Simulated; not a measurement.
# Co: experiment and calculation

**The experiment to reproduce.**

A printed reference work, data compilation reports, for a bulk crystal of Co at 293.15 K: lattice constant a 2.5071 Å.

The runs below are set against these values where they give the same quantity.

Theory: DFT PBE, scalar-relativistic, plane waves, PAW.

Settings: cutoff 420 eV, Γ-centred mesh 18×18×10 on the computed 2-atom cell, Gaussian smearing of 0.10 eV; collinear spin from starting moments 1.84 1.84 μB.

Relaxed structure, symmetry kept:

```yaml
crystal:
  lattice:
    - [2.49214, 0.00000, 0.00000]
    - [-1.24607, 2.15826, 0.00000]
    - [0.00000, 0.00000, 4.03374]
  atoms:
    - { symbol: Co, position: [0.66667, 0.33333, 0.25000] }
    - { symbol: Co, position: [0.33333, 0.66667, 0.75000] }
```

| Item | Value |
| --- | --- |
| Space group | P6_3/mmc (No. 194) |
| Volume per atom | 10.85 Å³ |
| Formation energy from the elements' standard states (uncorrected) | -0.001 eV/atom |
| Kohn–Sham band gap | none (metal) |
| Density of states at the Fermi level | 1.74 states/eV per cell |
| Löwdin character within 0.5 eV of the Fermi level | Co 3d 90 % |
| Bulk modulus | 217 GPa |
| Its pressure derivative | 4.9 |
| Bader charges (e) | Co (2 in the cell) 0.00 |
| Total moment | 3.20 μB per cell |
| Site moments (μB; atoms counted from 1 over the whole cell) | Co (atom 1) 1.68, Co (atom 2) 1.68 |

Only this magnetic start was tried.

Measured lattice constant a of Co: 2.5071 Å (293.15 K; a printed reference work, data compilation). This calculation gives 2.492 Å (-0.6 %). The calculation is for 0 K without zero-point motion.

Time and hardware: 10 of the runs behind this (inputs of 2 atoms) needed 35 s to 2 min of wall time each (median 43 s), on one thread of Arm Neoverse V1 or Intel Xeon 6975P-C (Granite Rapids), where recorded. Among them: PBE fixed-volume relaxation (7 runs), 35 to 53 s each; PBE cell relaxation, 2 min. Each time covers all that its run computed. Some hosts were shared with other jobs. The program was a development build.
